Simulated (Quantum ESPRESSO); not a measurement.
# PtS2 (P-3m1) in Quantum ESPRESSO: notebook, part 2 of 2

Quantum ESPRESSO 7.5. The steps go on from the part before.

### Step 4. Single point, r2SCAN, 17.17 Å³/atom

Input file pw.in:

```
&CONTROL
  calculation = 'scf'
  prefix = 'pwscf'
  outdir = './tmp'
  pseudo_dir = './pseudo'
  tprnfor = .true.
  tstress = .true.
  disk_io = 'nowf'
/
&SYSTEM
  ibrav = 0
  nat = 3
  ntyp = 2
  ecutwfc = 70
  nbnd = 22
  input_dft = 'r2scan'
  occupations = 'smearing'
  smearing = 'fd'
  degauss = 0.00367493
  nosym = .true.
  nr1 = 48
  nr2 = 48
  nr3 = 60
/
&ELECTRONS
  conv_thr = 1d-08
  electron_maxstep = 120
  mixing_beta = 0.5
/
ATOMIC_SPECIES
Pt   195.0840 Pt_ONCV_PBE-1.2.upf
S     32.0600 S_ONCV_PBE-1.2.upf
CELL_PARAMETERS angstrom
   3.4708695004    0.0000000000    0.0000000000
  -1.7354347502    3.0058611606    0.0000000000
   0.0000000000    0.0000000000    4.9359384846
ATOMIC_POSITIONS crystal
Pt     0.0000000000    0.0000000000    0.0000000000
S      0.6666666667    0.3333333333    0.7730000000
S      0.3333333333    0.6666666667    0.2270000000
K_POINTS automatic
6 6 4 0 0 0
```

Potentials or basis: SG15 PBE 1.2.

Run with:

```sh
> OMP_NUM_THREADS=1 mpirun -n 2 pw.x -nk 2 -in pw.in > pw.out
```

pw.out:

```text
This program is part of the open-source Quantum ESPRESSO suite
     for quantum simulation of materials; please cite
         "P. Giannozzi et al., J. Phys.:Condens. Matter 21 395502 (2009);
         "P. Giannozzi et al., J. Phys.:Condens. Matter 29 465901 (2017);
         "P. Giannozzi et al., J. Chem. Phys. 152 154105 (2020);
     in publications or presentations arising from this work. More details at

     IMPORTANT: XC functional enforced from input :
     Exchange-correlation= R2SCAN
                           (   0   0   0   0   0 497 498)
     Any further DFT definition will be discarded
     Please, verify this is what you really want

     K-points division:     npool     =       2
     Subspace diagonalization in iterative solution of the eigenvalue problem:
     a serial algorithm will be used

     G-vector sticks info
     --------------------
     sticks:   dense  smooth     PW     G-vecs:    dense   smooth      PW
     Sum         835     835    253                27523    27523    4791

     Using Slab Decomposition

     bravais-lattice index     =            0
     lattice parameter (alat)  =       6.5590  a.u.
     unit-cell volume          =     347.5150 (a.u.)^3
     number of atoms/cell      =            3
     number of atomic types    =            2
     number of electrons       =        30.00
     number of Kohn-Sham states=           22
     kinetic-energy cutoff     =      70.0000  Ry
     charge density cutoff     =     280.0000  Ry
     scf convergence threshold =      1.0E-08
[... 646 lines left out ...]
   -90.8387 -43.9698 -43.9524 -43.7494  -2.8538  -2.3071   4.0211   4.8926
     5.7469   6.4097   7.0261   8.2111   8.6798   9.1983  10.7889  13.5579
    14.2296  18.1545  20.0955  20.7792  22.0042  22.7979

          k =-0.5000 0.0962 0.1758 (  3435 PWs)   bands (ev):

   -90.8387 -43.9698 -43.9524 -43.7494  -2.7305  -2.4204   3.9508   4.8498
     5.7662   6.4239   7.0285   8.2044   8.5503   9.6519  10.2518  13.9081
    14.5760  18.3154  19.8704  21.2866  21.5016  22.8022

          k =-0.5000 0.0962-0.3516 (  3428 PWs)   bands (ev):

   -90.8387 -43.9698 -43.9524 -43.7495  -2.7560  -2.3508   3.7924   4.6871
     5.7132   6.6948   6.9688   8.2075   8.6877   9.6234  10.3264  14.1158
    14.5828  18.6559  19.1447  21.1988  21.8116  23.3320

          k =-0.5000 0.0962-0.1758 (  3435 PWs)   bands (ev):

   -90.8387 -43.9698 -43.9524 -43.7494  -2.8627  -2.2541   3.8613   4.7337
     5.6452   6.7286   6.9726   8.2153   8.8199   9.1942  10.8771  13.4795
    14.4292  18.4311  19.6414  20.5351  22.4946  22.9152

          k =-0.5000-0.8660 0.0000 (  3448 PWs)   bands (ev):
[... 13 lines left out ...]
   -90.8387 -43.9742 -43.9480 -43.7495  -2.8806  -2.1698   3.2005   4.9233
     5.9839   6.4349   8.1477   8.2462   8.4504   8.9408  10.4087  14.3735
    14.8146  17.7975  17.8923  20.2538  23.0203  23.0305

     the Fermi energy is    12.5499 ev

!    total energy              =    -283.59664555 Ry
     estimated scf accuracy    <          5.3E-09 Ry
     smearing contrib. (-TS)   =      -0.00000005 Ry
     internal energy E=F+TS    =    -283.59664551 Ry

     The total energy is F=E-TS. E is the sum of the following terms:
     one-electron contribution =    -158.16165587 Ry
     hartree contribution      =      89.44042925 Ry
     xc contribution           =     -32.53644382 Ry
     ewald contribution        =    -182.33897507 Ry

     convergence has been achieved in  11 iterations

     Forces acting on atoms (cartesian axes, Ry/au):

     atom    1 type  1   force =     0.00000006   -0.00000013    0.00001456
     atom    2 type  2   force =     0.00000001    0.00000010   -0.08978764
     atom    3 type  2   force =    -0.00000007    0.00000004    0.08977308

     Total force =     0.126969     Total SCF correction =     0.000028

     Computing stress (Cartesian axis) and pressure

          total   stress  (Ry/bohr**3)                   (kbar)     P=      220.37
   0.00161549  -0.00000000  -0.00000000          237.65       -0.00       -0.00
  -0.00000000   0.00161549  -0.00000000           -0.00      237.65       -0.00
  -0.00000000  -0.00000000   0.00126316           -0.00       -0.00      185.82

=------------------------------------------------------------------------------=
   JOB DONE.
=------------------------------------------------------------------------------=
```

What came out:

```yaml
Free_energy: -3858.5289 eV
Pressure: 22.0 GPa
Largest_force: 2.309 eV/Å
Band_gap_on_the_k_mesh: 1.22 eV, indirect (least direct gap 1.81 eV)
```

Caveat: the potentials were made for another functional, which shifts forces and pressure; spin-orbit coupling is left out, which moves the levels of the heavy elements.

### Step 5. Single point, r2SCAN, 17.53 Å³/atom

Edit pw.in of step 4 so:

```diff
@@ -33,5 +33,5 @@
 CELL_PARAMETERS angstrom
-   3.4708695004    0.0000000000    0.0000000000
-  -1.7354347502    3.0058611606    0.0000000000
-   0.0000000000    0.0000000000    4.9359384846
+   3.4953130487    0.0000000000    0.0000000000
+  -1.7476565244    3.0270298944    0.0000000000
+   0.0000000000    0.0000000000    4.9706997601
 ATOMIC_POSITIONS crystal
```

Run with:

```sh
> OMP_NUM_THREADS=1 mpirun -n 2 pw.x -nk 2 -in pw.in > pw.out
```

It converged, with:

```
Free energy            : -3858.6642 eV
Pressure               : 17.3 GPa
Largest force          : 1.922 eV/Å
Band gap on the k mesh : 1.20 eV, indirect (least direct gap 1.77 eV)
```

Caveat: the potentials were made for another functional, which shifts forces and pressure; spin-orbit coupling is left out, which moves the levels of the heavy elements.

### Step 6. Single point, r2SCAN, 17.90 Å³/atom

Edit pw.in of step 5 so:

```diff
@@ -33,5 +33,5 @@
 CELL_PARAMETERS angstrom
-   3.4953130487    0.0000000000    0.0000000000
-  -1.7476565244    3.0270298944    0.0000000000
-   0.0000000000    0.0000000000    4.9706997601
+   3.5194194177    0.0000000000    0.0000000000
+  -1.7597097089    3.0479066223    0.0000000000
+   0.0000000000    0.0000000000    5.0049815314
 ATOMIC_POSITIONS crystal
```

Potentials or basis: SG15 PBE 1.2.

Run with:

```sh
> OMP_NUM_THREADS=1 mpirun -n 2 pw.x -nk 2 -in pw.in > pw.out
```

The run converged. Its results:

```yaml
Free_energy: -3858.7690 eV
Pressure: 13.1 GPa
Largest_force: 1.565 eV/Å
Band_gap_on_the_k_mesh: 1.18 eV, indirect (least direct gap 1.73 eV)
```

Caveat: the potentials were made for another functional, which shifts forces and pressure; spin-orbit coupling is left out, which moves the levels of the heavy elements.

### Step 7. Single point, r2SCAN, 18.26 Å³/atom

Edit pw.in of step 6 so:

```diff
@@ -33,5 +33,5 @@
 CELL_PARAMETERS angstrom
-   3.5194194177    0.0000000000    0.0000000000
-  -1.7597097089    3.0479066223    0.0000000000
-   0.0000000000    0.0000000000    5.0049815314
+   3.5432000000    0.0000000000    0.0000000000
+  -1.7716000000    3.0685012107    0.0000000000
+   0.0000000000    0.0000000000    5.0388000000
 ATOMIC_POSITIONS crystal
```

Run with:

```sh
> OMP_NUM_THREADS=1 mpirun -n 2 pw.x -nk 2 -in pw.in > pw.out
```

Results (log left out):

- Free energy: -3858.8464 eV
- Pressure: 9.3 GPa
- Largest force: 1.236 eV/Å
- Band gap on the k mesh: 1.15 eV, indirect (least direct gap 1.69 eV)

Caveat: the potentials were made for another functional, which shifts forces and pressure; spin-orbit coupling is left out, which moves the levels of the heavy elements.

### Step 8. Single point, r2SCAN, 18.63 Å³/atom

Edit pw.in of step 7 so:

```diff
@@ -33,5 +33,5 @@
 CELL_PARAMETERS angstrom
-   3.5432000000    0.0000000000    0.0000000000
-  -1.7716000000    3.0685012107    0.0000000000
-   0.0000000000    0.0000000000    5.0388000000
+   3.5666655845    0.0000000000    0.0000000000
+  -1.7833327923    3.0888230030    0.0000000000
+   0.0000000000    0.0000000000    5.0721705089
 ATOMIC_POSITIONS crystal
```

Run with:

```sh
> OMP_NUM_THREADS=1 mpirun -n 2 pw.x -nk 2 -in pw.in > pw.out
```

It converged, with:

```
Free energy            : -3858.8993 eV
Pressure               : 6.0 GPa
Largest force          : 0.933 eV/Å
Band gap on the k mesh : 1.13 eV, indirect (least direct gap 1.65 eV)
```

Caveat: the potentials were made for another functional, which shifts forces and pressure; spin-orbit coupling is left out, which moves the levels of the heavy elements.

### Step 9. Single point, r2SCAN, 18.99 Å³/atom

Edit pw.in of step 8 so:

```diff
@@ -33,5 +33,5 @@
 CELL_PARAMETERS angstrom
-   3.5666655845    0.0000000000    0.0000000000
-  -1.7833327923    3.0888230030    0.0000000000
-   0.0000000000    0.0000000000    5.0721705089
+   3.5898263996    0.0000000000    0.0000000000
+  -1.7949131998    3.1088808573    0.0000000000
+   0.0000000000    0.0000000000    5.1051076040
 ATOMIC_POSITIONS crystal
```

Potentials or basis: SG15 PBE 1.2.

Run with:

```sh
> OMP_NUM_THREADS=1 mpirun -n 2 pw.x -nk 2 -in pw.in > pw.out
```

Hardware: 2 MPI ranks of Arm Neoverse V1, shared host.

It converged, with:

* Free energy: -3858.9302 eV
* Pressure: 2.9 GPa
* Largest force: 0.653 eV/Å
* Band gap on the k mesh: 1.11 eV, indirect (least direct gap 1.62 eV)

Caveat: the potentials were made for another functional, which shifts forces and pressure; spin-orbit coupling is left out, which moves the levels of the heavy elements.

### Step 10. Single point, r2SCAN, 19.36 Å³/atom

Edit pw.in of step 9 so:

```diff
@@ -33,5 +33,5 @@
 CELL_PARAMETERS angstrom
-   3.5898263996    0.0000000000    0.0000000000
-  -1.7949131998    3.1088808573    0.0000000000
-   0.0000000000    0.0000000000    5.1051076040
+   3.6126921524    0.0000000000    0.0000000000
+  -1.8063460762    3.1286831800    0.0000000000
+   0.0000000000    0.0000000000    5.1376250896
 ATOMIC_POSITIONS crystal
```

Run with:

```sh
> OMP_NUM_THREADS=1 mpirun -n 2 pw.x -nk 2 -in pw.in > pw.out
```

It converged, with:

```
Free energy            : -3858.9414 eV
Pressure               : 0.2 GPa
Largest force          : 0.395 eV/Å
Band gap on the k mesh : 1.09 eV, indirect (least direct gap 1.58 eV)
```

Caveat: the potentials were made for another functional, which shifts forces and pressure; spin-orbit coupling is left out, which moves the levels of the heavy elements.

### Step 11. Equation of state, r2SCAN

Potentials or basis: SG15 PBE 1.2.

This step only gathers the single runs of the series.

Results:

```
Equilibrium volume                        : 19.40 Å³/atom (rough: see the caveat)
Bulk modulus at fixed shape and positions : 136 GPa (rough)
```

Energy against volume, from the lowest point:
| volume (Å³/atom) | energy (meV/atom) |
| --- | --- |
| 17.165 | 137.49 |
| 17.531 | 92.41 |
| 17.896 | 57.48 |
| 18.261 | 31.67 |
| 18.626 | 14.04 |
| 18.992 | 3.73 |
| 19.357 | 0.00 |

Caveat: the potentials were made for another functional, which shifts forces and pressure; the minimum lies near or beyond the end of the volumes run; the cell was scaled at fixed shape and fractional positions, which overstates the stiffness of a crystal with free parameters, most of all of layers and chains. The run has no spin-orbit coupling, so splittings on Pt are missing.

### Step 12. Overview

| task | level | potentials or basis | k mesh | cutoff (eV) | form of the LDA correlation | SCF threshold | symmetry | gap on the mesh (eV) | pressure (GPa) | largest force (eV/Å) |
| --- | --- | --- | --- | --- | --- | --- | --- | --- | --- | --- |
| band structure | LDA | GBRV 1.5 LDA | 9 × 9 × 5 | 612 | PZ81 | 6e-10 Ry | - | 0.90 | 3.4 | 0.81 |
| band structure | r2SCAN | SG15 PBE 1.2 | 7 × 7 × 4 | 952 | - | 1e-08 Ry | off | 1.03 | 9.3 | 1.23 |
| equation of state | r2SCAN | SG15 PBE 1.2 | 6 × 6 × 4 | 952 | - | 1e-08 Ry | off | - | - | - |

Alike in all rows: no spin polarisation; cell as given; smearing fermi-dirac 0.05 eV.

Caveats: spin-orbit coupling is left out, which moves the levels of the heavy elements (some runs); the potentials were made for another functional, which shifts forces and pressure (some runs); the minimum lies near or beyond the end of the volumes run (some runs); the cell was scaled at fixed shape and fractional positions, which overstates the stiffness of a crystal with free parameters, most of all of layers and chains (some runs).

Total energies depend on the potentials used, so only differences within one code and one set of settings carry meaning.
